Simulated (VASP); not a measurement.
# SiO2 (P3_121) in VASP: further runs, part 2 of 2

VASP 6.6.1.

**3. Relaxation of cell and atoms, LDA**

Input file INCAR:

```
ALGO     = Normal         # electronic algorithm
EDIFF    = 1E-7           # SCF threshold, eV
EDIFFG   = -0.005         # ionic threshold
ENCUT    = 600            # plane-wave cutoff, eV
IBRION   = 2              # ionic algorithm
ISIF     = 3              # what is computed and relaxed
ISMEAR   = 0              # smearing method
LASPH    = T              # aspherical terms in the spheres
LCHARG   = F              # write CHGCAR
LREAL    = F              # projectors in reciprocal space
LWAVE    = F              # write WAVECAR
NELM     = 80             # most SCF steps
NSW      = 90             # ionic steps
PREC     = Accurate       # precision mode
SIGMA    = 0.02           # smearing width, eV
```

Input file KPOINTS:

```
k-points
0
Gamma
  6 6 4
```

Input file POSCAR:

```
SiO2
1.0
    5.0100000000      0.0000000000      0.0000000000
   -2.5050000000      4.3387872700      0.0000000000
    0.0000000000      0.0000000000      5.4700000000
Si O
3 6
Direct
    0.4666000000      0.0000000000      0.3333333300
    0.0000000000      0.4666000000      0.6666666700
    0.5334000000      0.5334000000      0.0000000000
    0.4275000000      0.1874000000      0.1287000000
    0.8126000000      0.2401000000      0.4620333300
    0.7599000000      0.5725000000      0.7953666700
    0.1874000000      0.4275000000      0.8713000000
    0.2401000000      0.8126000000      0.5379666700
    0.5725000000      0.7599000000      0.2046333300
```

Potentials or basis: VASP PAW LDA potentials, release 64 (Si, O).

Launch:

```
$ cat potpaw_LDA.64/Si/POTCAR potpaw_LDA.64/O/POTCAR > POTCAR
$ mpirun -np 1 vasp_std > vasp.out
```

OUTCAR:

```text
EDIFF = 1E-7
   EDIFFG = -0.005
   ENCUT = 600
   IBRION = 2
   ISIF = 3
   ISMEAR = 0
   LASPH = T
   LREAL = F
   NELM = 80
   NSW = 90
   PREC = Accurate

 ion  position               nearest neighbor table
   1  0.467  0.000  0.333-   4 1.54   8 1.54   9 1.69   5 1.69   3 3.11   3 3.11   2 3.11   2 3.11

   2  0.000  0.467  0.667-   7 1.54   5 1.54   8 1.69   6 1.69   3 3.11   3 3.11   1 3.11   1 3.11

   3  0.533  0.533  0.000-   9 1.54   6 1.54   4 1.69   7 1.69   1 3.11   1 3.11   2 3.11   2 3.11

   4  0.428  0.187  0.129-   1 1.54   3 1.69
   5  0.813  0.240  0.462-   2 1.54   1 1.69
   6  0.760  0.572  0.795-   3 1.54   2 1.69
   7  0.187  0.428  0.871-   2 1.54   3 1.69
   8  0.240  0.813  0.538-   1 1.54   2 1.69
   9  0.572  0.760  0.205-   3 1.54   1 1.69

  LATTYP: Found a hexagonal cell.
 ALAT       =     5.0100000000
 C/A-ratio  =     1.0918163673

  Lattice vectors:

 A1 = (   5.0100000000,   0.0000000000,   0.0000000000)
 A2 = (  -2.5050000000,   4.3387872700,   0.0000000000)
 A3 = (   0.0000000000,   0.0000000000,   5.4700000000)

Analysis of symmetry for initial positions (statically):
=====================================================================
 Subroutine PRICEL returns:
 Original cell was already a primitive cell.

 Routine SETGRP: Setting up the symmetry group for a
 hexagonal supercell.

 Subroutine GETGRP returns: Found  6 space group operations
 (whereof  2 operations were pure point group operations)
 out of a pool of 24 trial point group operations.

The static configuration has the point symmetry C_2 .
 The point group associated with its full space group is D_3 .

Analysis of symmetry for dynamics (positions and initial velocities):
=====================================================================
 Subroutine PRICEL returns:
 Original cell was already a primitive cell.

[... 133 lines left out ...]
   NUPDOWN=      -1.0000    fix difference up-down
   EMIN   =  10.00;   EMAX   =-10.00  energy-range for DOS
   EFERMI =   0.00;   METHOD = LEGACY
   ISMEAR =     0;   SIGMA  =   0.02  broadening in eV -4-tet -1-fermi 0-gaus
   EFERMI_NEDOS =   21; number of points for ismear=-14 and -15
   IALGO  =     38    algorithm
   IMIX   =      4    mixing-type and parameters
     AMIX     =   0.40;   BMIX     =  1.00
     AMIX_MAG =   1.60;   BMIX_MAG =  1.00
  volume/ion in A,a.u.               =      13.21        89.16
  Fermi-wavevector in a.u.,A,eV,Ry     =   1.209922  2.286421 19.917728  1.463912
  Thomas-Fermi vector in A             =   2.345485
   LORBIT       =      0    0 simple, 1 ext, 2 COOP (PROOUT), +10 PAW based schemes
   GGA     = CA    functional components
   LHFCALC =     F    Hartree Fock is set to
   AEXX    =    0.0000 exact exchange contribution
   IVDW    =     0    specifies the selected vdW correction
   LEPSILON=     F    determine dielectric tensor
   LRPA    =     F    only Hartree local field effects (RPA)
 conjugate gradient relaxation of ions
 non-spin polarized calculation
 Gauss-broadening in eV      SIGMA  =   0.02
  energy-cutoff  :      600.00
  volume of cell :      118.90
 maximum number of plane-waves:      3984
   NGX = 21   NGY = 21   NGZ = 21

--------------------------------------- Ionic step        1  -------------------------------------------

 number of electron      48.0000015 magnetization

 Free energy of the ion-electron system (eV)
  ---------------------------------------------------
  ext. energy  EPLUGINS =         0.00000000
  ---------------------------------------------------
  free energy    TOTEN  =       -76.22575408 eV

  energy without entropy =      -76.22575408  energy(sigma->0) =      -76.22575408

------------------------ aborting loop because EDIFF is reached ----------------------------------------

  FORCE on cell =-STRESS in cart. coord.  units (eV):
  Direction    XX          YY          ZZ          XY          YZ          ZX
  --------------------------------------------------------------------------------------
  -------------------------------------------------------------------------------------
  Total        0.0041673      0.0041673      7.4917274      0.0000000      0.0000000      0.0000000
  in kB        0.0561535      0.0561535    100.9483297      0.0000000      0.0000000      0.0000000
  external PRESSURE =      33.6868789 kB  Pullay stress =       0.0000000 kB
[... 1663 lines left out ...]
     28      10.9902      0.00000
     29      10.9902      0.00000

[... ionic steps 4 to 63 ...]

--------------------------------------- Ionic step       64  -------------------------------------------

 number of electron      48.0000002 magnetization

------------------------ aborting loop because EDIFF is reached ----------------------------------------
[... 81 lines left out ...]
--------------------------------------- Ionic step       66  -------------------------------------------

 number of electron      48.0000002 magnetization

 Free energy of the ion-electron system (eV)
  ---------------------------------------------------
  ext. energy  EPLUGINS =         0.00000000
  ---------------------------------------------------
  free energy    TOTEN  =       -77.96006598 eV

  energy without entropy =      -77.96006598  energy(sigma->0) =      -77.96006598

 E-fermi :   1.1903     XC(G=0):  -9.9824

 val. band max:        1.0955230983   @ k =   0.3333   0.3333   0.0000
 cond. band min:       6.9275874215   @ k =   0.0000   0.0000   0.0000
 fundamental gap:      5.8320643232
 Fermi energy:         1.1903362015
[... 802 lines left out ...]
  FREE ENERGIE OF THE ION-ELECTRON SYSTEM (eV)
  ---------------------------------------------------
  free  energy   TOTEN  =       -77.9600659822 eV

  energy  without entropy=      -77.9600659822  energy(sigma->0) =      -77.96006598

 reached required accuracy - stopping structural energy minimisation
```

Run time: 40 min. Hardware: 1 thread of Intel Xeon 6975P-C (Granite Rapids), shared host; peak memory 0.27 GiB.

What came out:

```yaml
Free_energy: -77.9601 eV
Relaxed_volume: 12.19 Å³/atom
Relaxed_cell: a = 4.861 Å, b = 4.861 Å, c = 5.363 Å, α = 90.00°, β = 90.00°, γ = 120.00°
Space_group_after_relaxing_to_0.05_Å: P3_121 (No. 152)
Energy_gained_by_relaxing: 192.7 meV/atom
Ionic_steps: 66
Pressure_after_relaxing: 0.0 GPa
Largest_force_after_relaxing: 0.003 eV/Å
Band_gap_on_the_k_mesh: 5.83 eV, indirect (least direct gap 6.12 eV)
```

Forces on the atoms (eV/Å):
```
Si   0.003  0.000  0.000
Si  -0.002  0.003  0.000
Si  -0.002 -0.003  0.000
O   -0.002  0.000 -0.001
O    0.001 -0.001 -0.001
O    0.001  0.001 -0.001
O    0.001 -0.001  0.001
O   -0.002  0.000  0.001
O    0.001  0.001  0.001
```

The path:
| step | energy change (eV) | largest force (eV/Å) | pressure (GPa) | volume (Å³) |
| --- | --- | --- | --- | --- |
| 1 | 0.0000 | 5.2100 | 3.37 | 118.90 |
| 3 | -0.8281 | 1.5681 | -1.05 | 120.28 |
| 5 | -1.3771 | 1.0782 | 1.17 | 119.55 |
| 7 | -1.2095 | 2.6641 | -3.19 | 122.67 |
| 9 | -1.6314 | 0.2436 | 0.78 | 119.67 |
| 11 | -1.6380 | 0.1024 | -0.77 | 120.39 |
| 13 | -1.6479 | 0.1716 | -0.34 | 119.25 |
| 15 | -1.6493 | 0.0810 | -0.02 | 118.93 |
| 17 | -1.6536 | 0.0812 | 0.69 | 118.18 |
| 19 | -1.6545 | 0.1348 | 1.24 | 117.60 |
| 21 | -1.6558 | 0.1319 | 1.17 | 117.55 |
| 23 | -1.6607 | 0.1201 | 0.86 | 117.35 |
| 25 | -1.6640 | 0.3582 | -0.63 | 116.51 |
| 27 | -1.6692 | 0.1411 | -0.28 | 116.73 |
| 29 | -1.6749 | 0.2596 | -1.06 | 116.24 |
| 31 | -1.6938 | 0.2126 | -1.63 | 114.45 |
| 33 | -1.7003 | 0.1806 | -2.31 | 113.21 |
| 35 | -1.7187 | 0.1662 | 0.39 | 110.28 |
| 37 | -1.7243 | 0.1649 | 0.88 | 109.34 |
| 39 | -1.7314 | 0.0834 | -0.51 | 109.06 |
| 41 | -1.7324 | 0.0508 | -0.10 | 108.77 |
| 43 | -1.7328 | 0.0212 | 0.23 | 108.60 |
| 45 | -1.7333 | 0.0271 | -0.05 | 108.77 |
| 47 | -1.7334 | 0.0372 | 0.05 | 108.77 |
| 49 | -1.7334 | 0.0162 | 0.11 | 108.77 |
| 51 | -1.7335 | 0.0149 | 0.17 | 108.82 |
| 53 | -1.7338 | 0.0163 | -0.08 | 109.20 |
| 55 | -1.7339 | 0.0269 | 0.02 | 109.26 |
| 57 | -1.7340 | 0.0212 | 0.13 | 109.36 |
| 59 | -1.7342 | 0.0140 | 0.04 | 109.53 |
| 61 | -1.7342 | 0.0120 | -0.04 | 109.69 |
| 63 | -1.7343 | 0.0112 | 0.05 | 109.70 |
| 65 | -1.7343 | 0.0065 | 0.01 | 109.73 |
| 66 | -1.7343 | 0.0033 | -0.02 | 109.75 |

Final structure:
```yaml
crystal:
  lattice:
    - [4.86094, 0.00000, 0.00000]
    - [-2.43047, 4.20970, 0.00000]
    - [0.00000, 0.00000, 5.36310]
  atoms:
    - { symbol: Si, position: [0.53636, 0.00000, 0.33333] }
    - { symbol: Si, position: [0.00000, 0.53636, 0.66667] }
    - { symbol: Si, position: [0.46364, 0.46364, 0.00000] }
    - { symbol: O, position: [0.41100, 0.13326, 0.11112] }
    - { symbol: O, position: [0.86674, 0.27774, 0.44445] }
    - { symbol: O, position: [0.72226, 0.58900, 0.77779] }
    - { symbol: O, position: [0.13326, 0.41100, 0.88888] }
    - { symbol: O, position: [0.27774, 0.86674, 0.55555] }
    - { symbol: O, position: [0.58900, 0.72226, 0.22221] }
```

Levels at points of the mesh, in eV from the valence-band top:
```csv
k point,band 20,band 21,band 22,band 23,band 24,band 25,band 26,band 27,band 28,band 29
"(0.00, 0.00, 0.00)",-1.05,-1.05,-0.87,-0.29,-0.29,5.83,9.03,9.03,9.72,9.72
"(0.50, 0.00, 0.00)",-1.11,-1.02,-0.73,-0.28,-0.05,8.17,8.86,9.41,9.44,10.44
"(0.00, 0.00, 0.50)",-1.46,-1.28,-0.30,-0.30,-0.07,7.82,7.82,8.80,9.44,9.44
"(0.50, 0.00, 0.50)",-1.11,-0.91,-0.90,-0.59,-0.16,8.81,9.27,9.42,9.59,9.96
```

A k mesh can miss the band edges. Zero-point motion and thermal expansion aren't in these numbers.
